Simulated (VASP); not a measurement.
A run of VASP 6.6.1:

File INCAR:

```
  PREC = Accurate
  ENCUT = 600
  EDIFF = 1E-7
  ISMEAR = -1
  SIGMA = 0.05
  LREAL = F
  LASPH = T
  NELM = 100
  ALGO = Normal
  ISIF = 3
  LWAVE = F
  LCHARG = F
  GGA = RE
  IBRION = 2
  NSW = 40
  EDIFFG = -0.01
```

The input KPOINTS:

```
Automatic mesh
0
Gamma
  5 5 5
```

File POSCAR:

```
Al2O3
1.0
    2.3988000139      1.3849478338      4.4627087000
   -2.3988000139      1.3849478338      4.4627087000
    0.0000000000     -2.7698956675      4.4627087000
Al O
4 6
Direct
    0.6931981500      0.6931981500      0.6931981500
    0.3068018500      0.3068018500      0.3068018500
    0.5000000000      0.5000000000      0.5000000000
    0.0000000000      0.0000000000      0.0000000000
    0.1079725200      0.3960377100      0.7203614700
    0.2796385300      0.8920274800      0.6039622900
    0.6039622900      0.2796385300      0.8920274800
    0.3960377100      0.7203614700      0.1079725200
    0.7203614700      0.1079725200      0.3960377100
    0.8920274800      0.6039622900      0.2796385300
```

Potentials or basis: VASP PAW PBE potentials, release 64 (Al, O).

Command:

```sh
$ cat potpaw_PBE.64/Al/POTCAR potpaw_PBE.64/O/POTCAR > POTCAR
$ mpirun -np 1 vasp_std > vasp.out
```

Hardware: 1 thread of AMD EPYC 9R45 96-Core Processor (Zen 5), on a shared host.

Estimate the wall time of this run.

It took 6.1 min on 1 thread of AMD EPYC 9R45 96-Core Processor (Zen 5), on a shared host, peak memory 0.26 GiB. Counts: scf iterations 89, k points 23, ion steps 11.
